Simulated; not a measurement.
NaTaO₃: Coordination and ²³Na quadrupole coupling

Cell: a computed structure from the Materials Project (it need not be an observed phase), taken as it stands.

```cif
data_NaTaO3
_symmetry_space_group_name_H-M 'Cmcm'
_symmetry_Int_Tables_number 63
_cell_length_a 7.7255
_cell_length_b 7.8077
_cell_length_c 7.8203
_cell_angle_alpha 90.000
_cell_angle_beta 90.000
_cell_angle_gamma 90.000
loop_
_atom_site_label
_atom_site_type_symbol
_atom_site_symmetry_multiplicity
_atom_site_Wyckoff_symbol
_atom_site_fract_x
_atom_site_fract_y
_atom_site_fract_z
Na1 Na 4 c 0.5000 0.5118 0.2500
Na3 Na 4 c 0.5000 0.0024 0.2500
Ta Ta 8 d 0.2500 0.7500 0.5000
O9 O 8 g 0.7084 0.7435 0.2500
O13 O 8 f 0.5000 0.2916 0.0404
O17 O 8 e 0.2935 0.0000 0.5000
```

One atom of each set is listed; the run and its k-mesh use a cell of 20 atoms with edges of 5.49, 5.49, 7.82 Å.

Method: Kohn–Sham DFT, r2SCAN, plane waves and PAW, scalar-relativistic, 500 eV cutoff, Γ-centred 4×4×3 k-points, Fermi–Dirac smearing 0.02 eV.

Q(²³Na) = 104.0 mb.

**Question.** Order the Na environments from the weakest to the strongest quadrupole coupling.
A. Na3: 12 O at 2.52–3.23 Å
B. Na1: 4 O at 2.38–2.42 Å; also 8 O at 2.74–3.08 Å

**Answer.** A (1.40 MHz, η = 0.64), B (2.69 MHz, η = 0.78).

Like point charges on the first shell alone (each adding as 1/d³) would give the same order.

Run time: the run behind this (20 atoms in its input) took 71 s on one thread of Arm Neoverse V1. The command was `dft run input.yaml --threads 1 --pin off --max-ram 3072MiB --backend cpu --events-out ev --progress --plain --runs-dir out`. The host was shared with other jobs. The program was a development build.
